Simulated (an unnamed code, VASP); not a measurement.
## Two plane-wave programs on TaS2

```
Ta S
1.0
     3.35000    0.00000    0.00000
    -1.67500    2.90119    0.00000
     0.00000    0.00000    5.86000
Ta S
1 2
Direct
  0.00000 0.00000 0.00000
  0.66667 0.33333 0.75000
  0.33333 0.66667 0.25000
```

Alike in both runs: task relaxation of cell and atoms; functional PBEsol; k mesh 9 × 9 × 5; occupations fermi-dirac, width 0.05 eV; no spin polarisation.

|  | VASP | unnamed code |
| --- | --- | --- |
| version | VASP 6.6.1 | unnamed code |
| potentials or method | VASP PAW PBE potentials, release 64 (Ta_pv, S) | unnamed-code PAW |
| plane-wave cutoff (eV) | 600 | 420 |
| valence electrons in the cell | 23 | 25 |

The unnamed code gave:

* gap on the k mesh at the Fermi level, each at its own relaxed structure (eV): none
* relaxed volume (Å³/atom): 18.86
* relaxed cell length with the largest relative difference (Å): 5.931
* energy change over the relaxation (meV/atom): -22

Problem. Which values does VASP return?

Solution. gap on the k mesh at the Fermi level, each at its own relaxed structure (eV): none; relaxed volume (Å³/atom): 18.98; relaxed cell length with the largest relative difference (Å): 5.955; energy change over the relaxation (meV/atom): -23.

A gap of «none» marks a metal or a gap that the smearing closes. The two sets of potentials don't hold the same shells in valence.

Caveats: this functional lacks dispersion, which binds the layers, so the pressure and a relaxed spacing across them are unreliable; the PAW data sets were made with another functional, which shifts forces and pressure a little (VASP); the plane-wave basis is chosen anew once the cell has moved, so the energies of steps on either side of that aren't comparable (unnamed code); the PAW data sets come from PBE, with cores solved anew for the run's functional, which leaves a small shift of forces and pressure (unnamed code). Spin-orbit coupling is left out, which matters for the levels of Ta.

Run times:

|  | VASP | unnamed code |
| --- | --- | --- |
| wall time | not given | 5.1 s |
| run on | 1 core | 2 threads |
| processor | Intel Xeon Platinum 8488C (Sapphire Rapids) | Intel Xeon Platinum 8488C (Sapphire Rapids) |
| launch command | `mpirun -np 1 vasp_std > vasp.out` | `dft run input.yaml --threads 2 --pin off --max-ram 5120MiB --backend cpu --events-out ev --progress --plain --runs-dir out` |

Each run was timed once on a shared host, so it is rough. The unnamed code's time covers its whole relaxation, of 5 steps. The unnamed code was a development build.
